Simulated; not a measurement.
Space group Fd-3m:1 (No. 227). a = 6.828 Å, b = 6.828 Å, c = 6.828 Å, α = 90.00°, β = 90.00°, γ = 90.00°
```json
{"atom": "Li", "site": "8b", "symmetry": "-43m", "x": "0.0000", "y": "0.0000", "z": "0.5000"}
{"atom": "In", "site": "8a", "symmetry": "-43m", "x": "0.5000", "y": "0.0000", "z": "0.5000"}
```

Equation of state of this LiIn structure (not necessarily the ground state), with shape and atoms relaxed at each volume where symmetry leaves them free. It has no gap at any of these volumes. The calculation used an electronic-structure code, DFT r2SCAN, scalar-relativistic, plane waves, PAW.

Plane waves to 500 eV, a k mesh through Γ of 12×12×12 on the computed 4-atom cell and Gaussian smearing (0.10 eV); no spin polarisation.

| V (Å³/atom) | E − E(largest V) (meV/atom) | P (GPa) |
| --- | --- | --- |
| 18.701 | 1.96 | 2.79 |
| 19.298 | -5.52 | 1.27 |
| 19.895 | -7.78 | -0.01 |
| 20.491 | -5.71 | -1.08 |
| 21.088 | 0.00 | -1.98 |

**Question.** Fit a third-order Birch–Murnaghan equation to E(V).

**Answer.** V0 = 19.89 Å³/atom, B0 = 39 GPa, B0' = 5.0.

Wall times with 4 atoms in the input, where recorded: r2SCAN single point (7 runs), 15 to 23 s each; r2SCAN cell relaxation, 63 s. They ran on one thread of Arm Neoverse V1. This isn't a like-for-like benchmark. The hosts were shared with other jobs. The program was a development build.
